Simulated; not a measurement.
**Bi2Pd**

Computed with an electronic-structure code (plane waves, PAW, 500 eV cutoff): r²SCAN, scalar-relativistic, no spin polarisation, Γ-centred 14×14×14 mesh, 0.05 eV Gaussian smearing. The datasets are the program's generated set soft_2.

```xyz
3
Lattice="-1.6907 1.6907 6.6276 1.6907 -1.6907 6.6276 1.6907 1.6907 -6.6276" Properties=species:S:1:pos:R:3 pbc="T T T"
Bi    0.0000    0.0000    4.8664
Bi    0.0000    0.0000    8.3887
Pd    0.0000    0.0000    0.0000
```

The chain of runs began from a cell as deposited in COD, expanded in volume.

The run above is the reference. The same cell was run again with other input settings; several of them aren't fit for production, so the rows show the settings' effect and aren't properties of the material.

```tsv
keys changed	outcome	ΔE (meV/atom)	P (GPa)	gap on the mesh (eV)	cell moment (μB)	largest force component (eV/Å)	SCF iterations	rough core-seconds	new warnings
none (reference)	converged	0.0	0.0	metal	–	0.002	–	–	–
basis.ecutwfc: 500 → "200 eV"; kpoints.mp_grid.grid: [14, 14, 14] → [11, 11, 11]; scf.occupations.method: "gaussian" → "methfessel_paxton"; scf.occupations.width: 0.05 → 0.025	converged	10341.9	1.2	metal	–	0.364	9	10	cutoff below recommended
hamiltonian.xc: "r2scan" → "pbesol"	converged	–	-2.4	metal	–	0.003	7	30	–
basis.xc_grid: 4; scf.convergence.dr2_threshold: 1e-08; basis.ecutwfc: 500 → "800 eV"	converged	-2.8	0.0	metal	–	0.004	9	120	stress scf threshold loose
accuracy: "medium"; scf.mixing.preconditioner: "kerker"	converged	0.0	0.0	metal	–	0.002	8	110	–
scf.n_extra_bands: 8; scf.initial_density.chi_scale: 0.3	converged	0.0	0.0	metal	–	0.002	10	80	–
```

These changes also left energy (to 0.1 meV/atom), pressure, gap, moment and forces as in the reference: scf.n_extra_bands: 4.

ΔE is the energy with the smearing extrapolated to zero. It is left out where the change alters the Hamiltonian or the spin treatment. The varied runs start from atomic densities (corrected by the program's trained start where that serves), with the default search for lower states unless a row changes it.

Problem. What happens with these changes: hamiltonian.xc: "r2scan" → "lda"; hamiltonian.hubbard: {"sites": [{"species": "Pd", "l": "d", "u_eff": 5.0}], "double_counting": "fll"}?

Solution. outcome converged, P (GPa) -4.2, gap on the mesh (eV) metal, largest force component (eV/Å) 0.018, SCF iterations 8, rough core-seconds 40, new warnings filled band counts differ across k points.

Problem. What happens with these changes: hamiltonian.hubbard: {"sites": [{"species": "Pd", "l": "d", "u_eff": 3.0}], "double_counting": "amf"}?

Solution. outcome converged, P (GPa) 0.0, gap on the mesh (eV) metal, largest force component (eV/Å) 0.025, SCF iterations 10, rough core-seconds 130, new warnings filled band counts differ across k points.

1 further run (cut off, refused for memory, with changed atoms or starts, or in doubt) is left out.

Of the reference: These numbers lack spin–orbit coupling.

Hardware for the timed runs behind this: 4 threads of Arm Neoverse V1. The hosts were shared, and the program was a development build.
